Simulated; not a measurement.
CaF$_{2}$: energy along a strain

CaF$_{2}$, P4/mmm, a = 3.750 Å, c = 3.023 Å (as given, not relaxed at this level: -8.1 GPa). This isn't the usual stable structure of the compound. The program: LDA, PAW, 420 eV, Γ-centred 6×6×8 mesh on 3 atoms, Gaussian smearing 0.05 eV; no spin polarisation. Cell vectors (Å): 3.750 0.000 0.000; 0.000 3.750 0.000; 0.000 0.000 3.023. The cell is strained by x per cent times the pattern (1 0 0 0 0 0) in the order xx yy zz yz xz xy (engineering shears), with fractional coordinates held. y is the free energy over the start, V0 = 14.167 Å³/atom. Points with a strain past 8.5 % were computed too (3) and aren't used here.

| x (%) | y (meV/atom) |
| --- | --- |
| -7.50 | -12.67 |
| -5.00 | -18.17 |
| -2.50 | ? |
| 0.00 | 0.00 |
| 2.50 | 21.12 |
| 5.00 | 48.77 |
| 7.50 | 81.99 |

**Question.** Fit y = c1 x + c2 x² + c3 x³ to the other rows, get the stiffness along the pattern, and predict the missing energy.

**Answer.** Least squares on the rows shown. y = 6.9964 x + 0.61547 x² − 0.012185 x³. The clamped-ion stiffness p·C·p = 2 × 6.155 eV × 160.2 / 14.167 Å³ = 139 GPa, which is C11 in these axes (second derivative at the start, which stands under stress). At x = -2.50 the fit asked for gives -13.45 meV/atom. The run gave -13.54 meV/atom, so the fit is 0.09 meV/atom too high, within twice the rms miss on the fitted rows (0.06 meV/atom).

Time and hardware: 10 of the runs behind this (LDA single point; inputs of 3 atoms) took 1.3 to 4.3 s of wall time each (median 1.5 s), on one thread of Intel Xeon at 2.5 GHz (Skylake/Cascade Lake), where recorded. Launch command of the longest: `dft run input.yaml --threads 1 --pin off --max-ram 2560MiB --backend cpu --events-out ev --progress --plain --runs-dir out`. Some hosts were shared with other jobs. The program was a development build.
